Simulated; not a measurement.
The cell is the one relaxed in the Materials Project (mp-10026), not relaxed further here; entries there can be hypothetical.

ScTe: DFT, r2SCAN, PAW with the program's default frozen-core files, scalar-relativistic.

```yaml
crystal:
  lattice:
    - [4.1633543619, 0.0, 0.0]
    - [-2.081677181, 3.6055706424, 0.0]
    - [0.0, 0.0, 6.88287967]
  atoms:
    - { symbol: Sc, position: [0.0, 0.0, 0.0] }
    - { symbol: Sc, position: [0.0, 0.0, 0.5] }
    - { symbol: Te, position: [0.3333333333, 0.6666666667, 0.25] }
    - { symbol: Te, position: [0.6666666667, 0.3333333333, 0.75] }
kpoints:
  mp_grid: { grid: [10, 10, 6] }
  band_path:
    path:
      - [0.0, 0.0, 0.0]
      - [0.5, 0.0, 0.0]
      - [0.3333333333, 0.3333333333, 0.0]
      - [0.0, 0.0, 0.0]
      - [0.0, 0.0, 0.5]
      - [0.5, 0.0, 0.5]
      - [0.3333333333, 0.3333333333, 0.5]
      - [0.0, 0.0, 0.5]
      - [0.5, 0.0, 0.5]
    npoints: 8
scf:
  occupations: { method: fermi_dirac, width: 0.03 }
hamiltonian:
  xc: r2scan
  pseudopotentials: { kind: paw }
output:
  forces: true
  stress: true
  eigenvalues: true
  efg: { contact_densities: true }
  populations: true
  bader: true
  dos: { projected: true, de: 0.2, e_range: [-14, 8] }
```

Output:

```
Te: output.efg is read without spin–orbit coupling, which moves field gradients at and beside such atoms by some per cent and up to a factor of two; PAW files take it under magnetization.noncollinear and magnetization.spin_orbit
Engine: dft
Pseudopotentials: kind: paw
Pseudopotential: Sc, paw, valence charge 11, recommended cutoff 500 eV (meta_gga)
Pseudopotential: Te, paw, valence charge 16, recommended cutoff 500 eV (meta_gga)
Functional definition: r2SCAN
  parameter k0 = 0.174
  parameter k1 = 0.065
  parameter a1 = 4.9479
  exchange = r2scan_x(k0 = k0, k1 = k1, a1 = a1)
  correlation = r2scan_c
Crystal: 4 atoms, lattice volume = 103.321 Å³
Basis set: ecut = 500 eV, 2599 PW (Γ), exchange–correlation on 128×128×216 points (64 copies of the dense FFT grid, shifted against one another)
Bands: 33, of which v1, the nominal top of the filled ones, is band 27 counted from 1 (26 counted from 0)
Symmetry: 24 space group operations
Space group: P63/mmc (ITA 194), of the structure as read, at distance tolerance 4.7e-5 Å
k-points: 56 of 600
Non-local potential: Sc, projectors of the file, l = 0: 3, l = 1: 2, l = 2: 3, l = 3: 1
Non-local potential: Te, projectors of the file, l = 0: 2, l = 1: 2, l = 2: 2, l = 3: 2
PAW form: soft (Blöchl's): semilocal exchange-correlation on the pseudo side does not see the compensation charge
PAW frozen core: Sc, regenerated for the run's functional (the file was generated under x = pbe(κ = 0.804, μ = 0.2195149727645171), c = pbe(β = 0.06672455060314922))
PAW frozen core: Te, regenerated for the run's functional (the file was generated under x = pbe(κ = 0.804, μ = 0.2195149727645171), c = pbe(β = 0.06672455060314922))
PAW one-centre angular grid: Sc, 590 points (default); XC on 160 Gauss nodes
PAW one-centre angular grid: Te, 590 points (default); XC on 160 Gauss nodes
Initial density: superposition of atomic densities (neutral atoms: chi_scale 0, normalization atom), corrected by the library's trained network
Initial wavefunctions: pseudopotential atomic-orbital guess
Functional: x = r2scan, c = r2scan; τ floored in thin density (d = 2e-4 eV/Å³)
SCF iter   1: F=—  HF=-18276.165803 eV  |F-HF|=—  |Δ(HF+E_count)|=         —  Δρ=8.82e-3  dr2=9.46e-2  dr2_τ=1.04e-2  ethr=1.77e-3  ⟨swp⟩=6.3  Hψ=8079  notcnv=0  defer=1
preconditioner: auto → Kerker (q_TF=auto, 2.449 Å⁻¹)  [metal: Δε(μ)=0.012 eV  Ē_g=7.204 eV  σ=0.030 eV  W_gap=0.10  n_scr=22 (ndim 8)  ℏωp=15.5 eV  f_vac=0.000  D(μ)=2.50/eV (n_scr^D=22)]
SCF iter   2: F=—  HF=-18276.242140 eV  |F-HF|=—  |Δ(HF+E_count)|=   7.63e-2  Δρ=4.02e-3  dr2=2.19e-2  dr2_τ=6.20e-4  ethr=1.75e-4  ⟨swp⟩=3.0  Hψ=3625  notcnv=0  defer=25
SCF iter   3: F=—  HF=-18276.240055 eV  |F-HF|=—  |Δ(HF+E_count)|=   2.09e-3  Δρ=1.25e-3  dr2=1.58e-3  dr2_τ=1.44e-4  ethr=4.05e-5  ⟨swp⟩=3.6  Hψ=3540  notcnv=0  defer=25
SCF iter   4: F=—  HF=-18276.240800 eV  |F-HF|=—  |Δ(HF+E_count)|=   7.45e-4  Δρ=3.39e-4  dr2=1.25e-4  dr2_τ=5.19e-6  ethr=2.93e-6  ⟨swp⟩=2.0  Hψ=2638  notcnv=0  defer=25
SCF iter   5: F=—  HF=-18276.240851 eV  |F-HF|=—  |Δ(HF+E_count)|=   5.14e-5  Δρ=1.04e-4  dr2=1.69e-5  dr2_τ=3.73e-7  ethr=2.31e-7  ⟨swp⟩=2.4  Hψ=3339  notcnv=0  defer=25
SCF iter   6: F=—  HF=-18276.240859 eV  |F-HF|=—  |Δ(HF+E_count)|=   7.87e-6  Δρ=3.10e-5  dr2=1.08e-6  dr2_τ=3.14e-8  ethr=3.12e-8  ⟨swp⟩=2.0  Hψ=2354  notcnv=0  defer=25
SCF iter   7: F=—  HF=-18276.240859 eV  |F-HF|=—  |Δ(HF+E_count)|=   4.68e-7  Δρ=9.92e-6  dr2=1.92e-7  dr2_τ=2.62e-9  ethr=2.00e-9  ⟨swp⟩=2.0  Hψ=2444  notcnv=0  defer=25
SCF iter   8: F=-18276.240860 eV  HF=-18276.240860 eV  |F-HF|=4.18e-9  |Δ(HF+E_count)|=   5.02e-8  Δρ=1.99e-6  dr2=3.60e-9  dr2_τ=1.14e-10  ethr=1.85e-10  ⟨swp⟩=7.9  Hψ=7168  notcnv=0
SCF 1 converged in 8 iterations: F = -18276.240860 eV  dr2 = 3.60e-9
  greatest PAW one-centre occupation: 0.998 electrons in one spin orbital (limit 2), on the Sc atom at site 1 (counted from 0), in its partial waves of l = 0
NSCF: frozen V_eff on 65 k-points
SCF converged after 8 iterations
Free energy (F): -18276.240860 eV
Harris-Foulkes:  -18276.240860 eV  (|F-HF|=4.18e-9)
Internal energy: -18276.233665 eV  (E = F + TS)
E sigma→0 (E₀):  -18276.237262 eV
Entropy (-TS):   -0.007194 eV (-1.799 meV/atom)
Fermi energy:    11.767995 eV
--- Per-component energies (eV) ---
  E_band       = -821.340938
  E_kinetic    = 887.853424
  E_local      = -3941.942603  (includes V_loc(G=0)·N_el)
  E_nonlocal   = -454.487122
  E_hartree    = 2098.379019
  E_xc         = -434.266591
  E_vxc        = -510.951798  (∫ρ·V_xc dr)
  E_paw        = -11303.731106  (= ΣΔE_a)
  E_vpaw       = -1030.680194  (= ΣTr[D̂ρ^β])
  E_aug_tail   = -0.000065  (compensation charges beyond the density's cutoff)
  E_vtau       = 32.107931  (kinetic-family band-sum trace: ∫τ·v_τ [+ j·A + Jᵃ·Aᵃ] dr)
  E_ewald      = -5128.131348
  E_core_change = 0.092727  (= ΣΔE_core)
  E_smearing   = -0.007194  (= −TS)
  E_closure    = -0.000000  (closes the sum)
  Σ components = -18276.240860   (vs F -18276.240860, Δ=0.00e0)
--- Forces (eV/Å), atoms counted from 1 ---
  atom   1  Sc    -0.00000000    -0.00000000     0.00000000
  atom   2  Sc     0.00000000     0.00000000     0.00000000
  atom   3  Te     0.00000000    -0.00000000     0.00000000
  atom   4  Te    -0.00000000     0.00000000     0.00000000
  max |Σ_I F_I| component: 2.31e-18 eV/Å
--- Stress (GPa, compression-positive) ---
       -0.242267       0.000000       0.000000
       -0.000000      -0.242267       0.000000
        0.000000       0.000000      -0.510502
  P = ⅓ Tr σ = -0.3317 GPa (-3.317 kbar)
--- PAW observables at the nuclei: V_zz in 10²¹ V/m², potentials from the cell's mean, atoms counted from 1 ---
  atom   1  Sc V_zz =    -3.009830   η = 0.0000   by run symmetry: allowed
            electrostatic potential = -2369.697323 V   contact ρ = 48496.299151 e/Å³
  atom   2  Sc V_zz =    -3.009830   η = 0.0000   by run symmetry: allowed
            electrostatic potential = -2369.697323 V   contact ρ = 48496.299151 e/Å³
  atom   3  Te V_zz =    +2.096858   η = 0.0000   by run symmetry: allowed
            electrostatic potential = -8649.102737 V   contact ρ = 1467782.842317 e/Å³
  atom   4  Te V_zz =    +2.096858   η = 0.0000   by run symmetry: allowed
            electrostatic potential = -8649.102737 V   contact ρ = 1467782.842317 e/Å³
--- Band table (eV; the first three rows and the last of 56) ---
  k-point 0: bands = ["-40.9842", "-40.9728", "-26.9595", "-26.9595", "-26.9583", "-26.9583", "-26.9401", "-26.9401", "-26.9398", "-26.9392", "-26.9392", "-26.9389", "-18.7080", "-18.7080", "-18.6922", "-18.6922", "-18.6097", "-18.4589", "-2.1549", "-0.9461", "5.0191", "7.9128", "7.9128", "9.6728", "9.8127", "9.8127", "10.6340", "11.7999", "11.7999", "11.8493", "11.8493", "13.3825", "13.3825"]
  k-point 1: bands = ["-40.9834", "-40.9736", "-26.9594", "-26.9594", "-26.9584", "-26.9584", "-26.9401", "-26.9401", "-26.9398", "-26.9393", "-26.9393", "-26.9390", "-18.7069", "-18.7069", "-18.6932", "-18.6932", "-18.5997", "-18.4691", "-2.0910", "-1.0530", "5.2588", "7.9907", "7.9907", "9.0474", "9.5569", "9.5569", "10.9867", "11.8627", "11.8627", "12.1291", "12.1291", "13.3087", "13.3087"]
  k-point 2: bands = ["-40.9813", "-40.9757", "-26.9593", "-26.9593", "-26.9586", "-26.9586", "-26.9399", "-26.9399", "-26.9396", "-26.9394", "-26.9394", "-26.9392", "-18.7040", "-18.7040", "-18.6962", "-18.6962", "-18.5724", "-18.4970", "-1.9076", "-1.3179", "5.9165", "7.9640", "8.2206", "8.2206", "9.0632", "9.0632", "11.5161", "12.0413", "12.0413", "12.4512", "12.4512", "12.8478", "13.4038"]
  k-point 55: bands = ["-40.9768", "-40.9768", "-26.9601", "-26.9601", "-26.9590", "-26.9590", "-26.9380", "-26.9380", "-26.9376", "-26.9376", "-26.9370", "-26.9370", "-18.7268", "-18.7268", "-18.7199", "-18.7199", "-18.5237", "-18.5237", "-0.8361", "-0.8361", "6.0268", "6.0268", "6.7016", "6.7016", "7.8531", "7.8531", "12.0026", "12.0026", "12.6633", "12.6633", "13.2314", "13.2314", "13.5359"]
--- Löwdin populations: 4 sites ---
  site symbol       q [e]
     0     Sc     10.4875
     1     Sc     10.4875
     2     Te     16.3843
     3     Te     16.3843
  spilling = 0.004748 (of n_electrons = 54.000000)
--- Bader charges: 4 sites ---
  site symbol  charge [e]  shift [e]
     0     Sc      1.4714     0.0001
     1     Sc      1.4714     0.0001
     2     Te     -1.4714     0.0001
     3     Te     -1.4714     0.0001
  estimated error of the sums over rays = 5.6e-4 e
```

populations.tsv:

```
# site	symbol	l	j	q
# orbitals = lowdin
# n_electrons = 54.000000
# spilling = 0.004748
0	Sc	0_3S	-	1.981509
0	Sc	0_4S	-	0.491035
0	Sc	1_3P	-	5.996091
0	Sc	2_3D	-	2.018914
1	Sc	0_3S	-	1.981509
1	Sc	0_4S	-	0.491035
1	Sc	1_3P	-	5.996091
1	Sc	2_3D	-	2.018914
2	Te	0_5S	-	1.698321
2	Te	1_5P	-	4.689531
2	Te	2_4D	-	9.996415
3	Te	0_5S	-	1.698321
3	Te	1_5P	-	4.689531
3	Te	2_4D	-	9.996415
```

bader_charges.tsv:

```
# site	symbol	x_ang	y_ang	z_ang	partial_charge_e	electrons	volume_ang3	relative_density_drop	shared_charge_e	partial_wave_shift_e
# quadrature_error_electrons = 5.6e-4
0	Sc	0.0000	0.0000	0.0000	1.47142	19.52858	12.72	-	1.47142	0.00006
1	Sc	0.0000	0.0000	3.4414	1.47142	19.52858	12.72	-	1.47142	0.00006
2	Te	0.0000	2.4037	1.7207	-1.47140	53.47140	38.94	-	-1.47140	0.00006
3	Te	2.0817	1.2019	5.1622	-1.47144	53.47144	38.94	-	-1.47144	0.00006
```

Time and hardware: the run behind this (4 atoms in its input) took 59 s of wall time on one thread (processor not recorded). The program was a development build.
